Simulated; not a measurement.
# CuPd: the effect of functional

The system is CuPd.

```xyz
2
Lattice="1.3269 0.7661 4.1328 -1.3269 0.7661 4.1328 0.0000 -1.5322 4.1328" Properties=species:S:1:pos:R:3 pbc="T T T"
Pd    0.0000    0.0000    6.1992
Cu    0.0000    0.0000    0.0000
```

The cell comes from a database or a generator and needn't be the stable form of this composition.

The cell isn't the ideal one: volume scaled by 0.94.

Alike in all runs:

| Item | Value |
| --- | --- |
| Program | unnamed code |
| Task | single point |
| Potentials or basis | all-electron LAPW, scalar-relativistic |
| Cutoff | 300 eV (chosen from the basis error) |
| Basis error allowed | 0.001 eV/atom |
| k mesh | 11 × 11 × 11 |
| Occupations | fermi-dirac, width 0.05 eV |
| Spin | no spin polarisation |

```csv
functional,pressure (GPa)
LDA,?
PBEsol,8.0
r2SCAN,11.7
```

Q: What does the run with functional LDA give?

A: Pressure 1.5 GPa.

Runs at the PBE level aren't shown here.

Wall-clock times with 2 atoms in the input: LDA single point, 55 s; PBEsol single point, 63 s; r2SCAN single point, 65 s. They ran on one thread of Intel Xeon at 2.7 GHz. Each time covers all that its run computed. The hosts were shared, so the times are rough. The program was a development build.
